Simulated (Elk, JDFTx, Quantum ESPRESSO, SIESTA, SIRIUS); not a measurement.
# MgO: 5 runs at one level of theory

```
Mg O
1.0
     0.00000    2.09700    2.09700
     2.09700    0.00000    2.09700
     2.09700    2.09700    0.00000
Mg O
1 1
Direct
  0.00000 0.00000 0.00000
  0.50000 0.50000 0.50000
```

The cell is a database's computed one, not the measured one.

Alike in all runs: task equation of state; functional PBEsol; k mesh 11 × 11 × 11; occupations fermi-dirac, width 0.05 eV; no spin polarisation; no spin-orbit coupling.

```tsv
program and potentials	plane-wave cutoff (eV)	notes	equilibrium volume (Å³/atom)	bulk modulus (GPa)
JDFTx, PseudoDojo-SR-PBEsol-0.4.1-standard with smoothed tails	1143	-	9.35	157.4
SIESTA, files PseudoDojo sr-pbesol-0.4.1-standard, DZP (energy shift 0.003 Ry; two zetas on semicore shells)	-	atomic basis	9.55	152.3
Elk, all-electron APW+lo, large basis	-	-	?	?
SIRIUS, all-electron FP-LAPW, apw+lo standard	-	-	9.35	157.8
Quantum ESPRESSO, PseudoDojo 0.4.1 SR PBEsol standard	1143	-	9.35	157.3
```

Estimate from the other rows what the run with Elk, all-electron APW+lo, large basis gave.

Equilibrium volume 9.36 Å³/atom; bulk modulus 157.2 GPa. The other rows, which needn't bracket it: equilibrium volume 9.35 to 9.55; bulk modulus 152.3 to 157.8.

Timing (inputs of 2 atoms), wall time: PBEsol equation of state in Quantum ESPRESSO, 59 s on one thread. Time covers all that its run computed. The hosts were shared, so the times are rough. The version of Quantum ESPRESSO was 7.5.
